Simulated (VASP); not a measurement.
# SrFeO3 in VASP: the effect of functional

Crystal: SrFeO3.

```
Sr Fe O
1.0
     3.82881    0.00000    0.00000
     0.00000    3.82881    0.00000
     0.00000    0.00000    3.82881
Sr Fe O
1 1 3
Cartesian
  0.0000 0.0000 0.0000
  1.9144 1.9144 1.9144
  1.9144 1.9144 0.0000
  1.9144 0.0000 1.9144
  0.0000 1.9144 1.9144
```

The cell is a database's computed one.

Alike in all runs:

| Item | Value |
| --- | --- |
| Program | VASP 6.6.1 |
| Task | band structure |
| Cutoff | 520 eV |
| k mesh | 5 × 5 × 5 |
| Occupations | fermi-dirac, width 0.05 eV |
| Spin | collinear spin, ferromagnetic start |
| Starting moments | [0.0, 3.0, 0.0, 0.0, 0.0] μB |

```tsv
functional	potentials or basis	pressure (GPa)
LDA	VASP PAW LDA potentials, release 64 (Sr_sv, Fe, O)	-12.0
PBE	VASP PAW PBE potentials, release 64 (Sr_sv, Fe, O)	1.3
PBEsol	VASP PAW PBE potentials, release 64 (Sr_sv, Fe, O)	-5.9
RPBE	VASP PAW PBE potentials, release 64 (Sr_sv, Fe, O)	6.4
revPBE	VASP PAW PBE potentials, release 64 (Sr_sv, Fe, O)	5.1
BLYP	VASP PAW PBE potentials, release 64 (Sr_sv, Fe, O)	?
AM05	VASP PAW PBE potentials, release 64 (Sr_sv, Fe, O)	-5.1
PW91	VASP PAW PBE potentials, release 64 (Sr_sv, Fe, O)	0.8
r2SCAN	VASP PAW PBE potentials, release 64 (Sr_sv, Fe, O)	0.1
SCAN	VASP PAW PBE potentials, release 64 (Sr_sv, Fe, O)	-1.0
TPSS	VASP PAW PBE potentials, release 64 (Sr_sv, Fe, O)	-1.5
```

Problem. What does the run with functional BLYP give?

Solution. Pressure 7.2 GPa.

Caveats: a cell with one magnetic atom can't hold antiferromagnetic order, which such compounds often take; the PAW data sets were made with another functional, which shifts forces and pressure a little (some runs).

Timing: 11 timed runs behind this (inputs of 5 atoms) needed 1.9 to 7.6 min of wall time each (median 3.1 min), on one MPI rank of Intel Xeon Platinum 8559C (Emerald Rapids). For example: PBEsol band structure, 1.9 min; PBE band structure, 2.2 min; RPBE band structure, 2.8 min; BLYP band structure, 3.7 min; r2SCAN band structure, 4.3 min; TPSS band structure, 7.6 min. Launch command: `mpirun -np 1 vasp_std > vasp.out`. The times give a sense of scale, and aren't a controlled comparison. The hosts were shared with other jobs, which can slow a run.
